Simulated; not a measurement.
The calculation used an electronic-structure code, DFT PBE, scalar-relativistic, plane waves, PAW. Settings: cutoff 420 eV, Γ-centred meshes no coarser than 0.19 Å⁻¹ for metals and 0.3 Å⁻¹ for insulators (2π included), Gaussian smearing.

All energies are static (0 K, no zero-point motion). Larger cells and other orderings weren't all tried, so the list isn't exhaustive. The k mesh leaves about 4 meV/atom of noise in metals. No run is spin-polarised.

**Question.** Which is lower for GaMo3, the TiAl3 (D0_22) or the Ni3Sn (D0_19) structure, and by how much?

**Answer.** The Ni3Sn (D0_19) structure, by 90 meV/atom. It takes 15.6 Å³/atom against 15.5.

**Question.** Which is lower for GaMo3, the ReO3 or the TiAl3 (D0_22) structure, and by how much?

**Answer.** The TiAl3 (D0_22) structure, by 2589 meV/atom. It takes 15.5 Å³/atom against 25.2.

**Question.** Which is lower for GaMo3, the Ni3Sn (D0_19) or the A15 structure, and by how much?

**Answer.** The A15 structure, by 171 meV/atom. It takes 15.3 Å³/atom against 15.6.

Time and hardware: 6 of the runs behind this (PBE cell relaxation) needed 2.9 s to 5.9 min of wall time each (median 2 min), on 1 to 4 threads of various Arm Neoverse and Intel Xeon processors (where recorded). Some hosts were shared with other jobs. The program was a development build.
